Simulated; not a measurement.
Runs of the program on Re. The structure is cubic, space group Fm-3m (No. 225). Conventional cell: a = 3.950 Å, b = 3.950 Å, c = 3.950 Å, α = 90.00°, β = 90.00°, γ = 90.00°. Re (site symmetry m-3m) has 12 Re at 2.79 Å as nearest neighbours. This isn't the form of Re at room conditions, which is hcp.

```tsv
task	level	potentials or basis	spin	cell	k mesh	cutoff (eV)	smearing	points for each segment of the path	other keys	mesh quality	gap on the mesh (eV)	pressure (GPa)	moment (μB)
band structure	HSE06+D3(BJ)	built-in PAW	collinear, ferromagnetic start	as given	7 × 7 × 7	420	gaussian 0.02 eV	4	-	coarse	none	-30.1	0.16
atomic charges	exchange-only PBE	built-in PAW polarizable	off	volume scaled by 1.08	12 × 12 × 12	420	cold 0.01 eV	-	-	not flagged	none	(a)	-
single point	PBE	built-in PAW	off	as given	12 × 12 × 12	420	fermi-dirac 0.05 eV	-	-	not flagged	none	-9.0	-
ladder of functionals	PBE+D3(BJ)-ATM	PseudoDojo standard (PBE files)	collinear, ferromagnetic start	cell strained at random at fixed volume	9 × 9 × 9	980	gaussian 0.1 eV	-	hamiltonian.pseudopotentials = kind nc, accuracy standard	not flagged	none	-13.0	0.00
single point	HSE06	NC	off	as given	8 × 8 × 8	980	methfessel-paxton 0.025 eV	-	-	not flagged	none	-16.8	-
single point	PBE	built-in PAW	off	cell strained at random at fixed volume	12 × 12 × 12	420	fermi-dirac 0.05 eV	-	-	not flagged	none	-8.0	-
```

Estimate the missing entries.

(a) -3.0.

Caveats: some runs use coarse meshes; pairwise dispersion overbinds metals, which lowers pressure and volume (some runs); the PAW data sets come from PBE, with cores solved anew for the run's functional, which leaves a small shift of forces and pressure (some runs); the thresholds are loose for stress (some runs); the magnetic or orbital state may not be the lowest (some runs); the pressure on the cell as given is tens of GPa (some runs); spin-orbit coupling is left out, which moves the levels of the heavy elements (some runs); the starting moments weren't kept (some runs).

A k mesh can miss the band edges, and the runs leave out spin-orbit coupling on Re.

A gap of «none» marks a metal or a gap under the smearing width.

Timing: 6 timed runs behind this took 0.97 s to 3.9 min of wall time each (median 14 s), on one thread of Arm Neoverse V2 or Intel Xeon at 2.3 GHz. For example: PBE single point (2 runs), 0.97 to 12 s each; HSE06 single point, 17 s; HSE06+D3(BJ) band structure, 3.9 min. Launch command of the longest: `dft run input.yaml --threads 1 --pin off --max-ram 2560MiB --backend cpu --events-out ev --progress --plain --runs-dir out`. This isn't a like-for-like benchmark. The hosts were shared, and the program was a development build.
